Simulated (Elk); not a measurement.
# Momentum density of ZrH (P4_2/mmc)

```
Zr H
1.0
     3.24279    0.00000    0.00000
     0.00000    3.24279    0.00000
     0.00000    0.00000    4.94800
Zr H
2 2
Direct
  0.00000 0.50000 0.00000
  0.50000 0.00000 0.50000
  0.00000 0.00000 0.75000
  0.00000 0.00000 0.25000
```

Level of theory, where no other is named: LDA, all-electron APW+lo in Elk 11.2.3 with local patches, scalar-relativistic. k mesh 8×8×6, Fermi-Dirac smearing of 0.027 eV, RKmax 7.5. Cell and positions are as listed in the database, not relaxed.

The momentum density of the 26 electrons in bands (cores left out) is summed up to 8 bohr⁻¹ and integrated over planes: J(p) = ∬ ρ(p) d²p⊥, in electrons a cell per bohr⁻¹, impulse approximation, no correlation correction.

**Question.** What are the directional profiles (Cartesian directions)?

**Answer.** 

```json
{"p (bohr⁻¹)": "0.00", "J[x]": "12.212", "J[z]": "11.830"}
{"p (bohr⁻¹)": "0.25", "J[x]": "11.424", "J[z]": "11.471"}
{"p (bohr⁻¹)": "0.50", "J[x]": "9.879", "J[z]": "9.755"}
{"p (bohr⁻¹)": "0.75", "J[x]": "7.795", "J[z]": "7.718"}
{"p (bohr⁻¹)": "1.00", "J[x]": "5.050", "J[z]": "5.489"}
{"p (bohr⁻¹)": "1.25", "J[x]": "3.431", "J[z]": "3.257"}
{"p (bohr⁻¹)": "1.50", "J[x]": "2.149", "J[z]": "2.161"}
{"p (bohr⁻¹)": "1.75", "J[x]": "1.314", "J[z]": "1.341"}
{"p (bohr⁻¹)": "2.00", "J[x]": "0.836", "J[z]": "0.852"}
{"p (bohr⁻¹)": "2.25", "J[x]": "0.571", "J[z]": "0.555"}
{"p (bohr⁻¹)": "2.50", "J[x]": "0.382", "J[z]": "0.371"}
{"p (bohr⁻¹)": "2.75", "J[x]": "0.290", "J[z]": "0.292"}
{"p (bohr⁻¹)": "3.00", "J[x]": "0.244", "J[z]": "0.246"}
{"p (bohr⁻¹)": "3.25", "J[x]": "0.216", "J[z]": "0.215"}
{"p (bohr⁻¹)": "3.50", "J[x]": "0.196", "J[z]": "0.196"}
{"p (bohr⁻¹)": "3.75", "J[x]": "0.178", "J[z]": "0.179"}
{"p (bohr⁻¹)": "4.00", "J[x]": "0.159", "J[z]": "0.160"}
```

**Question.** How many electrons have |p| along the first direction under 4 bohr⁻¹?

**Answer.** Twice the area under J[x] is 25.07 (the cutoff trims the planes, and the coarse grid in p adds an error of a per cent or so) of 26; the rest lies at higher momentum, in the tails that orthogonality to the cores and any tightly bound shells give, or beyond the cutoff.

Limits of these numbers: this read-out of Elk was held against a second program or published values on a few crystals only; anisotropy of a metal carries mesh noise.

The Elk run behind this (4 atoms in its input, one SCF iteration) took 3.4 min of wall time on 2 threads of Arm Neoverse N1. The command was `OMP_NUM_THREADS=2 elk`. The host was shared with other jobs.
